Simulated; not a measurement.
# NaVS2 (R-3m): equation of state, part 2 of 2

The steps go on from the part before.

### 6 Single point, PBE, collinear spin, ferromagnetic start, 18.48 Å³/atom (volume scaled by 1.02)

File input.yaml:

```yaml
crystal:
  lattice:
    - [1.8112172584, 1.0457067717, 6.5038443866]
    - [-1.8112172584, 1.0457067717, 6.5038443866]
    - [0.0, -2.0914135434, 6.5038443866]
  atoms:
    - { symbol: V, position: [0.0, 0.0, 0.0], spin: 2.0 }
    - { symbol: S, position: [0.73562113, 0.73562113, 0.73562113] }
    - { symbol: S, position: [0.26437887, 0.26437887, 0.26437887] }
    - { symbol: Na, position: [0.5, 0.5, 0.5] }
hamiltonian:
  xc: pbe
  pseudopotentials: { kind: paw }
magnetization:
  spin_polarized: true
kpoints:
  mp_grid: { grid: [9, 9, 9] }
scf:
  occupations: { method: fermi_dirac, width: 0.05 }
output:
  forces: true
  stress: true
  eigenvalues: true
```

Potentials or basis: built-in PAW.

Command:

```sh
$ dft run input.yaml --threads 2 --pin off --max-ram 5120MiB --backend cpu --events-out ev --progress --plain --runs-dir out
```

Log:

```text
Warning: RAYON_NUM_THREADS=2 ignored (pool sized by the plan → 2); use --threads N
basis.fft_grid_basis auto: the FFT boxes are laid along the combinations [[1, 0, -1], [0, 1, -1], [0, 0, 1]] of the cell's own vectors, 3.622, 3.622 and 6.832 Å long. The dense box has 25×25×48 points. Along the cell's own vectors, as sized, it would have 48×48×48, 3.69 times as many. Of the 12 symmetry operations that the crystal satisfies within crystal.symmetry.tolerance (time reversal apart; of a slab, those that keep its plane) the dense box along the cell's own vectors carries 12, and the one as laid loses 8 of those. basis.fft_grid_basis: typed keeps the cell's own vectors: state it where this run's energies or levels are differenced outside the engine with another run's, or held beside a run that keeps those vectors.
Engine: dft, aarch64-unknown-linux-gnu
Pseudopotentials: kind: paw
Pseudopotential: V, paw, valence charge 13, recommended cutoff 420 eV (normal), V.paw
Pseudopotential: S, paw, valence charge 6, recommended cutoff 420 eV (normal), S.paw
Pseudopotential: Na, paw, valence charge 9, recommended cutoff 420 eV (normal), Na.paw
Functional definition: PBE
  parameter kappa = 0.804
  parameter beta = 0.06672455060314922
  exchange = pbe_x(kappa = kappa, mu = beta*pi^2/3)
  correlation = pbe_c(beta = beta)
Crystal: 4 atoms, lattice volume = 73.910 Å³
Basis set: ecut = 420 eV, 1437 PW (Γ), FFT grids on a1−a3, a2−a3, a3, exchange–correlation on 50×50×96 points (8 copies of the dense FFT grid, shifted against one another)
Bands: 22, of which v1, the nominal top of the filled ones, is band 17 counted from 1 (16 counted from 0)
Symmetry: 12 space group operations
Space group: R-3m (ITA 166), of the structure as read, at distance tolerance 4.2e-5 Å
Magnetic group: BNS 166.97 (UNI 1327), of the structure as read, at distance tolerance 4.2e-5 Å
k-points: 85 of 729
Non-local potential: V, projectors of the file, l = 0: 3, l = 1: 2, l = 2: 3, l = 3: 1
Non-local potential: S, projectors of the file, l = 0: 2, l = 1: 2, l = 2: 2
Non-local potential: Na, projectors of the file, l = 0: 3, l = 1: 2, l = 2: 1
PAW form: soft (Blöchl's): semilocal exchange-correlation on the pseudo side does not see the compensation charge
PAW one-centre angular grid: V, 590 points (default); XC on 64 Gauss nodes
PAW one-centre angular grid: S, 110 points (default); XC on 64 Gauss nodes
PAW one-centre angular grid: Na, 110 points (default); XC on 64 Gauss nodes
Initial density: superposition of atomic densities (chi_scale 0.1, normalization cell, long waves kept (reshape's long-wave potential 0.16 eV rms))
Starting moments: Σ|m| = 2 μB on 1 of 4 sites
Initial wavefunctions: pseudopotential atomic-orbital guess
Functional: x = pbe(κ = 0.804, μ = 0.2195149727645171), c = pbe(β = 0.06672455060314922)
SCF iter   1: F=—  HF=-6207.716986 eV  |F-HF|=—  |Δ(HF+E_count)|=         —  Δρ=2.71e-2 (↑2.71e-2 ↓2.41e-2)  dr2=2.15e0  dr2_m=7.09e-2  M=1.995 μB ∫|m|=2.115 μB  β_m=0.30  ethr=3.10e-3  ⟨swp⟩=5.3  Hψ=15368  notcnv=0
Mixer restart at iter 1: flushing history
preconditioner: auto → Kerker (q_TF=auto, 2.397 Å⁻¹)  [metal: Δε(μ)=0.008 eV  Ē_g=7.572 eV  σ=0.050 eV  W_gap=0.04  n_scr=22 (ndim 8)  ℏωp=18.3 eV  f_vac=0.000  D(μ)=5.70/eV (n_scr^D=60)]
spin=Collinear: Kerker preconditioning applied to the charge; magnetization (m = ρ↑ − ρ↓) channel mixes plain (no charge-response kernel on spin).
SCF iter   2: F=—  HF=-6207.296098 eV  |F-HF|=—  |Δ(HF+E_count)|=   4.21e-1  Δρ=1.87e-2 (↑1.87e-2 ↓1.66e-2)  dr2=1.11e0  dr2_m=4.23e-2  M=2.000 μB ∫|m|=2.161 μB  β_m=0.58  ethr=3.10e-3  ⟨swp⟩=2.0  Hψ=5791  notcnv=0  defer=52
SCF iter   3: F=—  HF=-6207.096985 eV  |F-HF|=—  |Δ(HF+E_count)|=   1.99e-1  Δρ=5.06e-3 (↑5.06e-3 ↓4.62e-3)  dr2=1.38e-1  dr2_m=1.91e-3  M=2.000 μB ∫|m|=2.239 μB  β_m=0.72  ethr=3.10e-3  ⟨swp⟩=2.1  Hψ=6650  notcnv=0  defer=53
SCF iter   4: F=—  HF=-6207.088346 eV  |F-HF|=—  |Δ(HF+E_count)|=   8.64e-3  Δρ=1.90e-3 (↑1.90e-3 ↓1.83e-3)  dr2=2.10e-2  dr2_m=1.25e-4  M=2.000 μB ∫|m|=2.269 μB  β_m=0.86  ethr=4.05e-4  ⟨swp⟩=2.2  Hψ=5676  notcnv=0  defer=53
SCF iter   5: F=—  HF=-6207.082494 eV  |F-HF|=—  |Δ(HF+E_count)|=         —  Δρ=1.93e-3 (↑1.93e-3 ↓9.12e-4)  dr2=5.59e-3  dr2_m=3.53e-4  M=2.000 μB ∫|m|=2.265 μB  β_m=0.86  ethr=6.17e-5  ⟨swp⟩=2.0  Hψ=6829  notcnv=0  defer=55
Mixer restart at iter 5: flushing history
SCF iter   6: F=—  HF=-6207.084156 eV  |F-HF|=—  |Δ(HF+E_count)|=   1.66e-3  Δρ=6.59e-4 (↑6.59e-4 ↓3.54e-4)  dr2=1.08e-3  dr2_m=5.32e-5  M=2.000 μB ∫|m|=2.268 μB  β_m=0.80  ethr=1.64e-5  ⟨swp⟩=2.0  Hψ=7085  notcnv=0  defer=56
SCF iter   7: F=—  HF=-6207.083912 eV  |F-HF|=—  |Δ(HF+E_count)|=   2.44e-4  Δρ=3.03e-4 (↑3.03e-4 ↓2.19e-4)  dr2=6.39e-4  dr2_m=4.96e-6  M=2.000 μB ∫|m|=2.266 μB  β_m=0.90  ethr=3.19e-6  ⟨swp⟩=2.0  Hψ=7298  notcnv=0  defer=55
SCF iter   8: F=—  HF=-6207.083860 eV  |F-HF|=—  |Δ(HF+E_count)|=   5.21e-5  Δρ=2.45e-4 (↑2.45e-4 ↓1.45e-4)  dr2=1.58e-4  dr2_m=3.13e-6  M=2.000 μB ∫|m|=2.268 μB  β_m=0.91  ethr=1.88e-6  ⟨swp⟩=2.3  Hψ=5611  notcnv=0  defer=55
SCF iter   9: F=—  HF=-6207.083827 eV  |F-HF|=—  |Δ(HF+E_count)|=   3.30e-5  Δρ=7.19e-5 (↑7.00e-5 ↓7.19e-5)  dr2=3.36e-5  dr2_m=6.69e-8  M=2.000 μB ∫|m|=2.267 μB  β_m=0.88  ethr=4.64e-7  ⟨swp⟩=3.0  Hψ=7089  notcnv=0  defer=55
SCF iter  10: F=—  HF=-6207.083828 eV  |F-HF|=—  |Δ(HF+E_count)|=   1.07e-6  Δρ=5.10e-5 (↑5.10e-5 ↓3.00e-5)  dr2=8.26e-6  dr2_m=1.72e-7  M=2.000 μB ∫|m|=2.267 μB  β_m=0.89  ethr=9.87e-8  ⟨swp⟩=2.0  Hψ=6492  notcnv=0  defer=55
SCF iter  11: F=—  HF=-6207.083829 eV  |F-HF|=—  |Δ(HF+E_count)|=   1.79e-6  Δρ=1.81e-5 (↑1.81e-5 ↓9.26e-6)  dr2=1.10e-6  dr2_m=1.79e-8  M=2.000 μB ∫|m|=2.267 μB  β_m=0.94  ethr=2.43e-8  ⟨swp⟩=2.0  Hψ=4833  notcnv=0  defer=56
SCF iter  12: F=—  HF=-6207.083830 eV  |F-HF|=—  |Δ(HF+E_count)|=   1.51e-7  Δρ=2.58e-6 (↑2.58e-6 ↓1.77e-6)  dr2=2.29e-8  dr2_m=5.18e-10  M=2.000 μB ∫|m|=2.267 μB  β_m=0.97  ethr=3.24e-9  ⟨swp⟩=2.0  Hψ=4986  notcnv=0  defer=56
SCF iter  13: F=-6207.083830 eV  HF=-6207.083830 eV  |F-HF|=1.85e-9  |Δ(HF+E_count)|=   1.51e-8  Δρ=1.39e-6 (↑1.39e-6 ↓7.36e-7)  dr2=3.55e-9  dr2_m=1.57e-10  M=2.000 μB ∫|m|=2.267 μB  ethr=6.74e-11  ⟨swp⟩=3.9  Hψ=12785  notcnv=0
SCF 1 converged in 13 iterations: F = -6207.083830 eV  dr2 = 3.55e-9
SCF converged after 13 iterations
Magnetization: 2.0000 μB (18.0000 up, 16.0000 down)
Absolute magnetization: 2.2672 μB (∫|ρ↑−ρ↓|, with the PAW one-centre terms)
Spin contamination: 0.0401 ħ² per cell (⟨S²⟩ above its minimum at these occupations)
Per-site moments (μB) at R_I (Å): [(1.7630875227076126, 1.0258014474812895), (-0.047029141779236165, 1.0258014474812895), (-0.04702914177923622, 1.0258014474812895), (-0.0010788978707102742, 1.1673684157309632)]
Free energy (F): -6207.083830 eV
Harris-Foulkes:  -6207.083830 eV  (|F-HF|=1.85e-9)
Internal energy: -6207.041598 eV  (E = F + TS)
E sigma→0 (E₀):  -6207.062714 eV
Entropy (-TS):   -0.042232 eV (-10.558 meV/atom)
Fermi energy:    7.649481 eV
--- Per-component energies (eV) ---
  E_band       = -435.149579
  E_kinetic    = 669.164222
  E_local      = -2928.265198  (includes V_loc(G=0)·N_el)
  E_nonlocal   = 128.021331
  E_hartree    = 1167.240734
  E_xc         = -363.716115
  E_vxc        = -390.355193  (∫ρ·V_xc dr)
  E_paw        = -2577.319985  (= ΣΔE_a)
  E_vpaw       = -248.194846  (= ΣTr[D̂ρ^β])
  E_aug_tail   = 0.000266  (compensation charges beyond the density's cutoff)
  E_ewald      = -2302.166852
  E_smearing   = -0.042232  (= −TS)
  E_closure    = 0.000000  (closes the sum)
  Σ components = -6207.083830   (vs F -6207.083830, Δ=0.00e0)
--- Forces (eV/Å), atoms counted from 1 ---
  atom   1  V      0.00000000     0.00000000     0.00000000
  atom   2  S      0.00000000    -0.00000000    -0.30081618
  atom   3  S     -0.00000000     0.00000000     0.30081618
  atom   4  Na    -0.00000000     0.00000000     0.00000000
  max |Σ_I F_I| component: 1.67e-16 eV/Å
--- Stress (GPa, compression-positive) ---
       -1.981095       0.000000       0.000000
        0.000000      -1.981095      -0.000000
        0.000000      -0.000000      -1.035055
  P = ⅓ Tr σ = -1.6657 GPa (-16.657 kbar)
--- Band table (eV; the first three rows and the last of 170) ---
  k-point 0 ↑: bands = ["-57.6294", "-44.2045", "-31.4904", "-31.4368", "-31.4368", "-16.1247", "-16.1171", "-16.1171", "-6.0987", "-4.7855", "2.1894", "4.2991", "4.2991", "6.2725", "6.7562", "6.7562", "6.8631", "6.8631", "7.3400", "9.9146", "9.9146", "11.0939"]
  k-point 1 ↑: bands = ["-57.6291", "-44.2043", "-31.4898", "-31.4408", "-31.4378", "-16.1234", "-16.1223", "-16.1183", "-5.9830", "-4.7578", "2.3428", "4.0321", "4.3419", "5.7966", "6.2039", "6.3709", "7.0412", "7.3425", "7.5261", "9.4916", "9.8163", "11.5867"]
  k-point 2 ↑: bands = ["-57.6285", "-44.2036", "-31.4881", "-31.4509", "-31.4402", "-16.1354", "-16.1212", "-16.1202", "-5.6651", "-4.6881", "2.7515", "3.5431", "4.4381", "4.4837", "5.6946", "6.1808", "6.9742", "7.6152", "7.7492", "9.1661", "9.6923", "12.4773"]
  k-point 84 ↓: bands = ["-55.7295", "-44.2051", "-29.6518", "-29.5392", "-29.5357", "-16.1264", "-16.1225", "-16.1185", "-5.8490", "-4.9707", "3.3473", "4.0416", "4.7291", "5.3659", "5.9578", "6.3859", "8.8092", "9.0458", "9.4748", "10.2247", "10.6074", "13.0533"]
```

It took 12 s on 2 threads of Arm Neoverse V1, shared host; peak memory 0.5 GiB.

Results:

```
Free energy            : -6207.0838 eV
Pressure               : -1.7 GPa
Largest force          : 0.301 eV/Å
Band gap on the k mesh : none (metal or under the smearing width)
Net moment             : 2.00 μB per cell
Absolute moment        : 2.27 μB per cell
Site moments           : V +1.76; S -0.05; Na -0.00 μB
```

### 7 Single point, PBE, collinear spin, ferromagnetic start, 18.84 Å³/atom (volume scaled by 1.04)

Changes to input.yaml since step 6:

```diff
@@ -2,5 +2,5 @@
   lattice:
-    - [1.8112172584, 1.0457067717, 6.5038443866]
-    - [-1.8112172584, 1.0457067717, 6.5038443866]
-    - [0.0, -2.0914135434, 6.5038443866]
+    - [1.822978739, 1.0524972657, 6.5460783258]
+    - [-1.822978739, 1.0524972657, 6.5460783258]
+    - [0.0, -2.1049945314, 6.5460783258]
   atoms:
```

Command:

```sh
$ dft run input.yaml --threads 2 --pin off --max-ram 5120MiB --backend cpu --events-out ev --progress --plain --runs-dir out
```

It took 12 s on 2 threads of Arm Neoverse V1, shared host; peak memory 0.51 GiB.

The run converged. Its results:

```yaml
Free_energy: -6207.0628 eV
Pressure: -2.9 GPa
Largest_force: 0.402 eV/Å
Band_gap_on_the_k_mesh: none (metal or under the smearing width)
Net_moment: 2.00 μB per cell
Absolute_moment: 2.29 μB per cell
Site_moments: V +1.78; S -0.05; Na -0.00 μB
```

### 8 Single point, PBE, collinear spin, ferromagnetic start, 19.20 Å³/atom (volume scaled by 1.06)

Changes to input.yaml since step 7:

```diff
@@ -2,5 +2,5 @@
   lattice:
-    - [1.822978739, 1.0524972657, 6.5460783258]
-    - [-1.822978739, 1.0524972657, 6.5460783258]
-    - [0.0, -2.1049945314, 6.5460783258]
+    - [1.8345903816, 1.0592012507, 6.5877742164]
+    - [-1.8345903816, 1.0592012507, 6.5877742164]
+    - [0.0, -2.1184025013, 6.5877742164]
   atoms:
```

Command:

```sh
$ dft run input.yaml --threads 2 --pin off --max-ram 5120MiB --backend cpu --events-out ev --progress --plain --runs-dir out
```

Run time: 13 s. Hardware: 2 threads of Arm Neoverse V1, shared host; peak memory 0.51 GiB.

It converged, with:

```
Free energy            : -6207.0308 eV
Pressure               : -4.1 GPa
Largest force          : 0.495 eV/Å
Band gap on the k mesh : none (metal or under the smearing width)
Net moment             : 2.00 μB per cell
Absolute moment        : 2.31 μB per cell
Site moments           : V +1.80; S -0.06; Na -0.00 μB
```

### 9 Equation of state, PBE, collinear spin, ferromagnetic start

Potentials or basis: built-in PAW.

No new run: the results of the series are fitted here.

What came out:

```
Equilibrium volume                        : 18.06 Å³/atom
Bulk modulus at fixed shape and positions : 76 GPa
Pressure derivative of the bulk modulus   : 4.3
```

Energy against volume, from the lowest point:
| volume (Å³/atom) | energy (meV/atom) |
| --- | --- |
| 17.028 | 15.49 |
| 17.391 | 6.25 |
| 17.753 | 1.23 |
| 18.115 | 0.00 |
| 18.477 | 2.18 |
| 18.840 | 7.43 |
| 19.202 | 15.43 |

Caveat: the cell was scaled at fixed shape and fractional positions, which overstates the stiffness of a crystal with free parameters, most of all of layers and chains.
